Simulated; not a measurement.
**LiVSiO5, one structure, two calculations**

Cell: a computed structure from the Materials Project (it need not be an observed phase), atoms as given.

```cif
data_LiVSiO5
_symmetry_space_group_name_H-M 'P2_1/m'
_symmetry_Int_Tables_number 11
_cell_length_a 4.6049
_cell_length_b 6.1668
_cell_length_c 6.3456
_cell_angle_alpha 90.000
_cell_angle_beta 93.989
_cell_angle_gamma 90.000
loop_
_atom_site_label
_atom_site_type_symbol
_atom_site_symmetry_multiplicity
_atom_site_Wyckoff_symbol
_atom_site_fract_x
_atom_site_fract_y
_atom_site_fract_z
Li Li 2 d 0.5000 0.0000 0.5000
V V 2 e 0.1033 0.7500 0.7511
Si Si 2 e 0.0185 0.2500 0.7463
O7 O 2 e 0.8592 0.2500 0.9673
O8 O 2 e 0.7544 0.7500 0.6966
O9 O 4 f 0.2258 0.4643 0.7343
O11 O 2 e 0.7727 0.2500 0.5507
```

One atom of each set is listed.

First run. All values are calculated (DFT, PBE, plane waves and PAW, scalar-relativistic, 420 eV cutoff, Γ-centred 5×4×4 k-points, Fermi–Dirac smearing 0.02 eV), not measured.

```csv
site,V_zz (10²¹ V/m²),η
Li,0.22,0.45
V,4.69,0.29
Si,1.16,0.99
O7,6.20,0.26
O8,-0.76,0.22
O9,6.49,0.56
O11,6.33,0.71
```

Second run. The same atoms and settings, except that the cutoff is 300 eV.

Problem. Given the first result, estimate the second.

Solution. 

```
site   V_zz     η  change of V_zz
  Li   0.23  0.42           +0.01
   V   4.64  0.33           -0.05
  Si   1.18  0.97           +0.02
  O7   5.86  0.27           -0.34
  O8  -0.65  0.34           +0.11
  O9   6.16  0.56           -0.33
 O11   6.05  0.71           -0.28
```

The largest change of V_zz is on O7, from 6.20 to 5.86. In per cent, |V_zz| changes by -1 on V, +2 on Si, -15 to -4 on O (all sites that start above 0.5).

With these PAW files V_zz is typically within 2 to 3 % of all-electron values, but misses above 10 % occur on Li.
For the first run: At this cell the principal stresses reach 5 GPa in size with PBE, which can matter for small gradients. The largest force is 0.5 eV/Å, so the atoms aren't at the calculated equilibrium and relaxing them would move these values.
For the second run: The largest force is 0.4 eV/Å, so the atoms aren't at the calculated equilibrium and relaxing them would move these values.

Of two timed runs behind this (inputs of 16 atoms), the shorter took 25 s of wall time and the longer 40 s, on one thread of Arm Neoverse V2. Launch command: `dft run input.yaml --threads 1 --pin off --max-ram 2560MiB --backend cpu --events-out ev --progress --plain --runs-dir out`. The hosts were shared, so the times are rough. The program was a development build.
